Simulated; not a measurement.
# Structures of NbRh: which is lowest?

Plane-wave DFT with scalar-relativistic PAW potentials, cutoff 500 eV, Γ-centred meshes chosen by cell and gap, Gaussian smearing with energies taken to zero width. Every cell was relaxed (cell and atoms) in a run of its own, within the symmetry of its start. Functional: r2SCAN.

Relaxed structures (starts from databases or built by putting these elements on another compound's sites):
A. P4/mmm, 2 atoms in the computed cell, a = 2.849 Å, c = 3.851 Å; sites (symmetry × multiplicity) Nb 4/mmm × 1, Rh 4/mmm × 1; start: database
B. Pmma, 4 atoms in the computed cell, a = 4.572 Å, b = 2.813 Å, c = 4.891 Å; sites (symmetry × multiplicity) Nb mm2 × 2, Rh mm2 × 2; start: database

Rank them by energy. Could pressure change the order?

| structure | group | E − E(lowest) (meV/atom) | V (Å³/atom) | gap on mesh (eV) |
| --- | --- | --- | --- | --- |
| A | P4/mmm | 0.0 | 15.63 | 0.00 |
| B | Pmma | 23.7 | 15.73 | 0.00 |

A is lowest, 24 meV/atom under B. The lowest is also the densest of these, so pressure wouldn't bring one of the others in at first order. Other structures may lie lower than all of these, and vibrations aren't counted.

Timing: of two timed runs behind this (r2SCAN cell relaxation; inputs of 2 to 4 atoms), the shorter took 1.7 min of wall time and the longer 5.7 min, on one thread of Arm Neoverse V1 or Intel Xeon Platinum 8259CL (Skylake/Cascade Lake). The hosts were shared, and the program was a development build.
